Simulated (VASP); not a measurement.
# In2Se3 (P-1) in VASP: settings compared

One crystal, In2Se3, is run at these levels: LDA, PBEsol; tasks: relaxation of cell and atoms, atomic charges, electron localisation function.

All numbers are computed with VASP 6.6.1; they aren't measurements. Logs are shortened: lines on timing, memory, paths and dates and some standing lists are left out, and cuts for length are marked.

**1. Starting point**

The typed cell holds 5 atoms: a = 3.975 Å, b = 3.976 Å, c = 9.864 Å, α = 89.81°, β = 89.90°, γ = 60.03°.

The cell comes from a database or a generator and needn't be the stable form of this composition.

**2. Relaxation of cell and atoms, LDA**

INCAR

```
PREC = Accurate
ENCUT = 600
EDIFF = 1E-6
ISMEAR = -1
SIGMA = 0.05
LREAL = F
LASPH = T
NELM = 60
ALGO = Normal
ISIF = 3
LWAVE = F
LCHARG = F
IBRION = 2
NSW = 60
EDIFFG = -0.005
PSTRESS = 0
```

KPOINTS

```
Automatic mesh
0
Gamma
  6 6 3
```

POSCAR

```
In2Se3
1.0
    3.9754087609      0.0000000000      0.0000000000
    1.9860987340      3.4440312671      0.0000000000
    0.0164400351      0.0283337680      9.8640783640
In Se
2 3
Direct
    0.6668480600      0.6658312300      0.1896293000
    0.3331519400      0.3341687700      0.8103707000
    0.6665612000      0.6688156900      0.6763452800
    0.3334388000      0.3311843100      0.3236547200
    0.0000000000      0.0000000000      0.0000000000
```

Potentials or basis: VASP PAW LDA potentials, release 64 (In_d, Se).

The run is started by

```console
> cat potpaw_LDA.64/In_d/POTCAR potpaw_LDA.64/Se/POTCAR > POTCAR
> mpirun -np 1 vasp_std > vasp.out
```

OUTCAR:

```text
PREC = Accurate
   ENCUT = 600
   EDIFF = 1E-6
   ISMEAR = -1
   LREAL = F
   LASPH = T
   NELM = 60
   ISIF = 3
   IBRION = 2
   NSW = 60
   EDIFFG = -0.005
   PSTRESS = 0

 ion  position               nearest neighbor table
   1  0.667  0.666  0.190-   4 2.65   4 2.65   4 2.65   5 2.96   5 2.96   5 2.96
   2  0.333  0.334  0.810-   3 2.65   3 2.65   3 2.65   5 2.96   5 2.96   5 2.96
   3  0.667  0.669  0.676-   2 2.65   2 2.65   2 2.65
   4  0.333  0.331  0.324-   1 2.65   1 2.65   1 2.65
   5  0.000  0.000  0.000-   1 2.96   2 2.96   1 2.96   2 2.96   2 2.96   1 2.96

  LATTYP: Found a triclinic cell.
 ALAT       =     6.8848328215
 B/A-ratio  =     0.5774154382
 C/A-ratio  =     1.7498277716
 COS(alpha) =     0.0010980696
 COS(beta)  =     0.2881378572
 COS(gamma) =     0.8658899423

  Lattice vectors:

 A1 = (  -5.9615074949,  -3.4440312671,   0.0000000000)
 A2 = (  -3.9754087609,   0.0000000000,   0.0000000000)
 A3 = (  -0.0132287422,  -6.9163963022,  -9.8640783640)

Analysis of symmetry for initial positions (statically):
=====================================================================
 Subroutine PRICEL returns:
 Original cell was already a primitive cell.

 Routine SETGRP: Setting up the symmetry group for a
 triclinic supercell.

 Subroutine GETGRP returns: Found  2 space group operations
 (whereof  2 operations were pure point group operations)
 out of a pool of  2 trial point group operations.

The static configuration has the point symmetry S_2 .

Analysis of symmetry for dynamics (positions and initial velocities):
=====================================================================
 Subroutine PRICEL returns:
 Original cell was already a primitive cell.

 Routine SETGRP: Setting up the symmetry group for a
 triclinic supercell.

 Subroutine GETGRP returns: Found  2 space group operations
 (whereof  2 operations were pure point group operations)
 out of a pool of  2 trial point group operations.

The dynamic configuration has the point symmetry S_2 .

 Subroutine INISYM returns: Found  2 space group operations
 (whereof  2 operations are pure point group operations),
 and found     1 'primitive' translations

----------------------------------------------------------------------------------------

                                     Primitive cell

  volume of cell :     135.0534

  direct lattice vectors                    reciprocal lattice vectors
     3.975408761  0.000000000  0.000000000     0.251546460 -0.145061431 -0.000002564
     1.986098734  3.444031267  0.000000000     0.000000000  0.290357410 -0.000834028
     0.016440035  0.028333768  9.864078364     0.000000000  0.000000000  0.101377946
[... 75 lines left out ...]
   dimension x,y,z NGX =    32 NGY =   32 NGZ =   80
   dimension x,y,z NGXF=    64 NGYF=   64 NGZF=  160
   ions per type =               2   3
   NGX,Y,Z   is equivalent  to a cutoff of  13.38, 13.38, 13.48 a.u.
   NGXF,Y,Z  is equivalent  to a cutoff of  26.76, 26.76, 26.97 a.u.
 SYSTEM =  unknown system
   PREC   = accura    normal or accurate (medium, high low for compatibility)
   ISTART =      0    job   : 0-new  1-cont  2-samecut
   ICHARG =      2    charge: 1-file 2-atom 10-const
   ISPIN  =      1    spin polarized calculation?
   LNONCOLLINEAR =      F non collinear calculations
   LSORBIT =      F    spin-orbit coupling
   LASPH  =      T    aspherical Exc in radial PAW
   ENCUT  =  600.0 eV  44.10 Ry    6.64 a.u.   7.94  7.94 19.70*2*pi/ulx,y,z
   NELM   =     60;   NELMIN=  2; NELMDL= -5     # of ELM steps
   EDIFF  = 0.1E-05   stopping-criterion for ELM
   LREAL  =      F    real-space projection
   EDIFFG = -.5E-02   stopping-criterion for IOM
   NSW    =     60    number of steps for IOM
   IBRION =      2    ionic relax: 0-MD 1-quasi-New 2-CG
   NFREE  =      1    steps in history (QN), initial steepest desc. (CG)
   ISIF   =      3    stress and relaxation
   ISYM   =      2    0-nonsym 1-usesym 2-fastsym
   POTIM  = 0.5000    time-step for ionic-motion
   TEBEG  =    0.0;   TEEND  =   0.0 temperature during run
   PSTRESS=    0.0 pullay stress
   NELECT =      44.0000    total number of electrons
   NUPDOWN=      -1.0000    fix difference up-down
   EMIN   =  10.00;   EMAX   =-10.00  energy-range for DOS
   EFERMI =   0.00;   METHOD = LEGACY
   ISMEAR =    -1;   SIGMA  =   0.05  broadening in eV -4-tet -1-fermi 0-gaus
   EFERMI_NEDOS =   21; number of points for ismear=-14 and -15
   IALGO  =     38    algorithm
   IMIX   =      4    mixing-type and parameters
     AMIX     =   0.40;   BMIX     =  1.00
     AMIX_MAG =   1.60;   BMIX_MAG =  1.00
  volume/ion in A,a.u.               =      27.01       182.28
  Fermi-wavevector in a.u.,A,eV,Ry     =   1.126481  2.128741 17.265246  1.268960
  Thomas-Fermi vector in A             =   2.263163
   LORBIT       =      0    0 simple, 1 ext, 2 COOP (PROOUT), +10 PAW based schemes
   GGA     = CA    functional components
   LHFCALC =     F    Hartree Fock is set to
   AEXX    =    0.0000 exact exchange contribution
   IVDW    =     0    specifies the selected vdW correction
   LEPSILON=     F    determine dielectric tensor
   LRPA    =     F    only Hartree local field effects (RPA)
 conjugate gradient relaxation of ions
 non-spin polarized calculation
  energy-cutoff  :      600.00
  volume of cell :      135.05
 maximum number of plane-waves:      4547
   NGX = 15   NGY = 15   NGZ = 39

--------------------------------------- Ionic step        1  -------------------------------------------

 number of electron      43.9999998 magnetization

 Free energy of the ion-electron system (eV)
  ---------------------------------------------------
  ext. energy  EPLUGINS =         0.00000000
  ---------------------------------------------------
  free energy    TOTEN  =       -21.16718257 eV

  energy without entropy =      -21.15945272  energy(sigma->0) =      -21.16331765

 E-fermi :   3.4842     XC(G=0):  -9.5285

 val. band max:        3.4765518398   @ k =   0.5000  -0.0000  -0.0000
 cond. band min:       3.7793771697   @ k =   0.5000   0.5000   0.3333
 fundamental gap:      0.3028253299
 Fermi energy:         3.4841600337
[... 1512 lines left out ...]
     25       7.8850      0.00000
     26       9.5763      0.00000

 [... further k-points ...]

[... ionic steps 4 to 21 ...]

--------------------------------------- Ionic step       22  -------------------------------------------

 number of electron      43.9999995 magnetization

------------------------ aborting loop because EDIFF is reached ----------------------------------------
[... 73 lines left out ...]
--------------------------------------- Ionic step       24  -------------------------------------------

 number of electron      43.9999996 magnetization

 Free energy of the ion-electron system (eV)
  ---------------------------------------------------
  ext. energy  EPLUGINS =         0.00000000
  ---------------------------------------------------
  free energy    TOTEN  =       -21.26370008 eV

  energy without entropy =      -21.25640115  energy(sigma->0) =      -21.26005061

 E-fermi :   4.7138     XC(G=0): -10.0714

 val. band max:        4.6888801890   @ k =   0.3333   0.1667   0.0000
 cond. band min:       4.8976039257   @ k =   0.5000   0.5000   0.3333
 fundamental gap:      0.2087237367
 Fermi energy:         4.7137523464
[... 728 lines left out ...]
  FREE ENERGIE OF THE ION-ELECTRON SYSTEM (eV)
  ---------------------------------------------------
  free  energy   TOTEN  =       -21.2637000753 eV

  energy  without entropy=      -21.2564011539  energy(sigma->0) =      -21.26005061

 reached required accuracy - stopping structural energy minimisation
```

OSZICAR:

```text
N       E                     dE             d eps       ncg     rms          rms(c)
DAV:   1     0.406685344438E+03    0.40669E+03   -0.21965E+04  2912   0.203E+03
DAV:   2     0.334066558566E+02   -0.37328E+03   -0.36756E+03  2966   0.452E+02
DAV:   3    -0.193195898032E+02   -0.52726E+02   -0.51389E+02  3852   0.171E+02
[... 211 lines left out ...]
DAV:   1    -0.212638130043E+02   -0.13123E-03   -0.66233E-03  3430   0.613E-01    0.652E-02
DAV:   2    -0.212637427124E+02    0.70292E-04   -0.38876E-04  4012   0.240E-01    0.328E-02
DAV:   3    -0.212637041708E+02    0.38542E-04   -0.63474E-05  4380   0.914E-02    0.135E-02
DAV:   4    -0.212637001841E+02    0.39867E-05   -0.17086E-05  4438   0.369E-02    0.675E-03
DAV:   5    -0.212637000753E+02    0.10881E-06   -0.12111E-06  1882   0.107E-02
  24 F= -.21263700E+02 E0= -.21260051E+02  d E =-.184443E-04
```

CONTCAR:

```text
In2Se3
   1.00000000000000
     3.9232671819881877    0.0007774725053045   -0.0015069441897748
     1.9607223312403119    3.3986487298703141   -0.0027059252768632
     0.0117270495752480    0.0213988775824805    9.1500730879057812
  In              Se
     2     3
Direct
     0.6667317549925038    0.6653105092507369    0.1991838162610683
     0.3332682450074960    0.3346894907492633    0.8008161837389320
     0.6665668480779313    0.6686332245591100    0.6549930922931083
     0.3334331519220688    0.3313667754408899    0.3450069077068914
     0.0000000000000000    0.0000000000000000    0.0000000000000000

  0.00000000E+00  0.00000000E+00  0.00000000E+00
  0.00000000E+00  0.00000000E+00  0.00000000E+00
  0.00000000E+00  0.00000000E+00  0.00000000E+00
  0.00000000E+00  0.00000000E+00  0.00000000E+00
  0.00000000E+00  0.00000000E+00  0.00000000E+00
```

It took 46 min on 1 thread of Intel Xeon Platinum 8488C (Sapphire Rapids), shared host; peak memory 0.39 GiB.

Results:

- Free energy: -21.2637 eV
- Relaxed volume: 24.40 Å³/atom
- Relaxed cell: a = 3.923 Å, b = 3.924 Å, c = 9.150 Å, α = 89.89°, β = 89.95°, γ = 60.01°
- Space group after relaxing (to 0.05 Å): P-3m1 (No. 164)
- Energy gained by relaxing: 19.3 meV/atom
- Ionic steps: 24
- Pressure after relaxing: 0.0 GPa
- Largest force after relaxing: 0.004 eV/Å
- Band gap on the k mesh: none (metal or under the smearing width)

Forces in eV/Å, atoms in the order of the input:
```
In   0.002  0.004  0.000
In  -0.002 -0.004  0.000
Se   0.001  0.001 -0.001
Se  -0.001 -0.001  0.001
Se   0.000  0.000  0.000
```

Step by step:
| step | energy change (eV) | largest force (eV/Å) | pressure (GPa) | volume (Å³) |
| --- | --- | --- | --- | --- |
| 1 | 0.0000 | 0.1114 | -2.55 | 135.05 |
| 2 | -0.0313 | 0.4529 | 1.54 | 126.83 |
| 3 | -0.0452 | 0.2405 | -0.03 | 129.66 |
| 4 | -0.0523 | 0.1639 | -0.04 | 129.04 |
| 5 | -0.0549 | 0.1222 | -0.03 | 128.32 |
| 6 | -0.0549 | 0.1053 | -0.02 | 128.38 |
| 7 | -0.0569 | 0.1060 | -0.05 | 128.18 |
| 8 | -0.0628 | 0.1066 | -0.13 | 127.56 |
| 9 | -0.0734 | 0.1086 | -0.27 | 126.33 |
| 10 | -0.0876 | 0.1104 | -0.41 | 123.86 |
| 11 | -0.0555 | 0.3992 | -0.14 | 118.95 |
| 12 | -0.0895 | 0.1090 | -0.34 | 123.26 |
| 13 | -0.0922 | 0.0749 | -0.11 | 122.69 |
| 14 | -0.0943 | 0.0223 | 0.27 | 121.73 |
| 15 | -0.0944 | 0.0172 | 0.37 | 121.51 |
| 16 | -0.0958 | 0.0181 | 0.23 | 121.61 |
| 17 | -0.0963 | 0.0228 | 0.01 | 121.75 |
| 18 | -0.0963 | 0.0216 | 0.05 | 121.72 |
| 19 | -0.0963 | 0.0211 | 0.06 | 121.72 |
| 20 | -0.0964 | 0.0139 | 0.02 | 121.81 |
| 21 | -0.0964 | 0.0183 | -0.03 | 121.92 |
| 22 | -0.0964 | 0.0144 | -0.03 | 121.95 |
| 23 | -0.0965 | 0.0091 | -0.01 | 122.02 |
| 24 | -0.0965 | 0.0040 | 0.01 | 121.99 |

Final structure:
```
CELL_PARAMETERS angstrom
3.92327 0.00078 -0.00151
1.96072 3.39865 -0.00271
0.01173 0.02140 9.15007
ATOMIC_POSITIONS crystal
In 0.66673 0.66531 0.19918
In 0.33327 0.33469 0.80082
Se 0.66657 0.66863 0.65499
Se 0.33343 0.33137 0.34501
Se 0.00000 0.00000 0.00000
```

**3. Atomic charges, PBEsol**

INCAR

```
ALGO     = Normal         # electronic algorithm
EDIFF    = 1E-7           # SCF threshold, eV
ENCUT    = 520            # plane-wave cutoff, eV
GGA      = PS             # functional
ISIF     = 2              # what is computed and relaxed
ISMEAR   = 0              # smearing method
LASPH    = T              # aspherical terms in the spheres
LCHARG   = T              # write CHGCAR
LELF     = T              # ELF
LORBIT   = 10             # projections on sites
LREAL    = F              # projectors in reciprocal space
LVHAR    = T            
LWAVE    = F              # write WAVECAR
NELM     = 60             # most SCF steps
PREC     = Accurate       # precision mode
SIGMA    = 0.02           # smearing width, eV
```

KPOINTS

```
k-points
0
Gamma
  8 8 3
```

POSCAR is that of step 2.

Potentials or basis: VASP PAW PBE potentials, release 64 (In_d, Se).

The run is started by

```console
> cat potpaw_PBE.64/In_d/POTCAR potpaw_PBE.64/Se/POTCAR > POTCAR
> mpirun -np 1 vasp_std > vasp.out
```

OUTCAR:

```text
EDIFF = 1E-7
   ENCUT = 520
   GGA = PS
   ISIF = 2
   ISMEAR = 0
   LASPH = T
   LORBIT = 10
   LREAL = F
   NELM = 60
   PREC = Accurate

 ion  position               nearest neighbor table
   1  0.667  0.666  0.190-   4 2.65   4 2.65   4 2.65   5 2.96   5 2.96   5 2.96
   2  0.333  0.334  0.810-   3 2.65   3 2.65   3 2.65   5 2.96   5 2.96   5 2.96
   3  0.667  0.669  0.676-   2 2.65   2 2.65   2 2.65
   4  0.333  0.331  0.324-   1 2.65   1 2.65   1 2.65
   5  0.000  0.000  0.000-   1 2.96   2 2.96   1 2.96   2 2.96   2 2.96   1 2.96

  LATTYP: Found a triclinic cell.
 ALAT       =     6.8848328215
 B/A-ratio  =     0.5774154382
 C/A-ratio  =     1.7498277716
[... 906 lines left out ...]

 VOLUME and BASIS-vectors are now :
 -----------------------------------------------------------------------------
  energy-cutoff  :      520.00
  volume of cell :      135.05
      direct lattice vectors                 reciprocal lattice vectors
     3.975408761  0.000000000  0.000000000     0.251546460 -0.145061431 -0.000002564
     1.986098734  3.444031267  0.000000000     0.000000000  0.290357410 -0.000834028
     0.016440035  0.028333768  9.864078364     0.000000000  0.000000000  0.101377946

 POSITION                                       TOTAL-FORCE (eV/Angst)
 -----------------------------------------------------------------------------------
      3.97652      2.29852      1.87052        -0.002697     -0.003449     -0.118706
      2.00143      1.17385      7.99356         0.002697      0.003449      0.118706
      3.98931      2.32259      6.67152        -0.001210     -0.001538     -0.012223
      1.98864      1.14978      3.19256         0.001210      0.001538      0.012223
      0.00000      0.00000      0.00000         0.000000      0.000000      0.000000
 -----------------------------------------------------------------------------------
    total drift:                                0.000000      0.000000     -0.000000

  FREE ENERGIE OF THE ION-ELECTRON SYSTEM (eV)
  ---------------------------------------------------
  free  energy   TOTEN  =       -19.8720501866 eV

  energy  without entropy=      -19.8720501864  energy(sigma->0) =      -19.87205019

 total charge

# of ion       s       p       d       tot
------------------------------------------
    1        0.782   0.605   9.921  11.307
    2        0.782   0.605   9.921  11.307
    3        1.476   2.325   0.022   3.823
    4        1.476   2.325   0.022   3.823
    5        1.471   2.317   0.019   3.807
--------------------------------------------------
tot          5.986   8.176  19.906  34.068
```

OSZICAR:

```text
N       E                     dE             d eps       ncg     rms          rms(c)
DAV:   1     0.387047093097E+03    0.38705E+03   -0.20321E+04  5096   0.184E+03
DAV:   2     0.297698341286E+02   -0.35728E+03   -0.35124E+03  5228   0.426E+02
DAV:   3    -0.183544535133E+02   -0.48124E+02   -0.46843E+02  6700   0.161E+02
DAV:   4    -0.205158187460E+02   -0.21614E+01   -0.21562E+01  6232   0.343E+01
DAV:   5    -0.205758610861E+02   -0.60042E-01   -0.60017E-01  7252   0.610E+00    0.724E+00
DAV:   6    -0.199190909012E+02    0.65677E+00   -0.14927E+00  6984   0.241E+01    0.419E+00
DAV:   7    -0.198767807160E+02    0.42310E-01   -0.60808E-01  7808   0.697E+00    0.116E+00
DAV:   8    -0.198718809192E+02    0.48998E-02   -0.71380E-02  7730   0.333E+00    0.716E-01
DAV:   9    -0.198719481892E+02   -0.67270E-04   -0.53943E-03  6410   0.521E-01    0.135E-01
DAV:  10    -0.198719981351E+02   -0.49946E-04   -0.48806E-04  7936   0.260E-01    0.681E-02
DAV:  11    -0.198720425708E+02   -0.44436E-04   -0.17740E-04  7702   0.122E-01    0.147E-02
DAV:  12    -0.198720445383E+02   -0.19675E-05   -0.14015E-05  7296   0.311E-02    0.728E-03
DAV:  13    -0.198720495270E+02   -0.49887E-05   -0.68549E-06  5590   0.128E-02    0.461E-03
DAV:  14    -0.198720500153E+02   -0.48828E-06   -0.70375E-07  5522   0.504E-03    0.194E-03
DAV:  15    -0.198720501364E+02   -0.12109E-06   -0.30823E-07  4292   0.470E-03    0.106E-03
DAV:  16    -0.198720501866E+02   -0.50192E-07   -0.56359E-08  3086   0.226E-03
   1 F= -.19872050E+02 E0= -.19872050E+02  d E =-.173390E-09
```

Wall time 2.9 min (1 thread of Intel Xeon 6975P-C (Granite Rapids), shared host); peak memory 0.46 GiB.

What came out:

* Free energy: -19.8721 eV
* Pressure: -0.9 GPa
* Largest force: 0.119 eV/Å
* Band gap on the k mesh: 0.15 eV, indirect (least direct gap 0.51 eV)
* Valence electrons inside the program's atomic spheres: In 11.31; Se 3.82, 3.81

Forces in eV/Å, atoms in the order of the input:
```
In  -0.003 -0.003 -0.119
In   0.003  0.003  0.119
Se  -0.001 -0.002 -0.012
Se   0.001  0.002  0.012
Se   0.000  0.000  0.000
```

Caveat: the PAW data sets were made with another functional, which shifts forces and pressure a little; spin-orbit coupling is left out, which moves the levels of the heavy elements; an odd mesh through Γ misses points on the zone boundary, where band edges often lie.

(Continued in part 2 of 2.)
